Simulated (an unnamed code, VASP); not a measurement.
## ZrN in VASP and in the unnamed code

File run.py:

```python
from ase.calculators.vasp import Vasp
from ase.dft.bandgap import bandgap
from ase.spacegroup import crystal

atoms = crystal(
    ['Zr', 'N'],
    basis=[[0.5, 0.0, 0.0], [0.0, 0.0, 0.0]],
    spacegroup=225,
    setting=1,
    cellpar=[4.6, 4.6, 4.6, 90.0, 90.0, 90.0],
    primitive_cell=True,
)
calc = Vasp(
    directory='calc',
    xc='rpbe',
    pp='PBE',
    setups='recommended',
    prec='Accurate',
    encut=520,
    ediff=1e-07,
    ismear=0,
    sigma=0.05,
    lreal=False,
    lasph=True,
    nelm=60,
    algo='Normal',
    isif=2,
    lwave=False,
    lcharg=False,
    kpts=[10, 10, 10],
    gamma=True,
)
atoms.calc = calc

print('energy (eV):', atoms.get_potential_energy())
print('free energy (eV):', atoms.get_potential_energy(force_consistent=True))
print('forces (eV/A):')
print(atoms.get_forces())
print('stress (eV/A^3, Voigt):', atoms.get_stress())
print('Fermi level (eV):', calc.get_fermi_level())
gap, top, bottom = bandgap(calc)
print('band gap (eV):', gap, 'from (spin, k, band)', top, 'to', bottom)
```

Contents of input.yaml:

```yaml
crystal:
  lattice:
    - [0.0, 2.3, 2.3]
    - [2.3, 0.0, 2.3]
    - [2.3, 2.3, 0.0]
  atoms:
    - { symbol: Zr, position: [0.5, 0.5, 0.5] }
    - { symbol: "N", position: [0.0, 0.0, 0.0] }
hamiltonian:
  xc: rpbe
  pseudopotentials: { kind: paw }
kpoints:
  mp_grid: { grid: [10, 10, 10] }
scf:
  occupations: { method: gaussian, width: 0.05 }
output:
  forces: true
  stress: true
  eigenvalues: true
```

Alike in both runs: task single point; functional RPBE; k mesh 10 × 10 × 10; occupations gaussian, width 0.05 eV; no spin polarisation.

```csv
,VASP,unnamed code
version,VASP 6.6.1,unnamed code
potentials or method,"VASP PAW PBE potentials, release 64 (Zr_sv, N)",unnamed-code PAW
plane-wave cutoff (eV),520,420
valence electrons in the cell,17,17
```

VASP gave:

* gap on the k mesh at the Fermi level (eV): none
* pressure (GPa): 3.1

Task: Estimate the unnamed code's values.

Result: gap on the k mesh at the Fermi level (eV): none; pressure (GPa): 2.9.

A gap of «none» marks a metal or a gap that the smearing closes. The functional is the same, so the differences come from potentials, cutoffs and numerics.

Caveats: the PAW data sets were made with another functional, which shifts forces and pressure a little (VASP); the pressure holds a Pulay correction of +0.3 GPa for the finite cutoff (unnamed code); the PAW data sets come from PBE, with cores solved anew for the run's functional, which leaves a small shift of forces and pressure (unnamed code).

Run times:

|  | VASP | unnamed code |
| --- | --- | --- |
| wall time | not given | 0.58 s |
| run on | 1 core | 2 threads |
| processor | Intel Xeon Platinum 8488C (Sapphire Rapids) | Intel Xeon 6975P-C (Granite Rapids) |
| launch command | `python run.py` | `dft run input.yaml --threads 2 --pin off --max-ram 5632MiB --backend cpu --events-out ev --progress --plain --runs-dir out` |

Each time is that of a single run on a host shared with other jobs, which can slow it. A run may also have computed things that aren't shown. The unnamed code was a development build. These times show the scale of the cost.
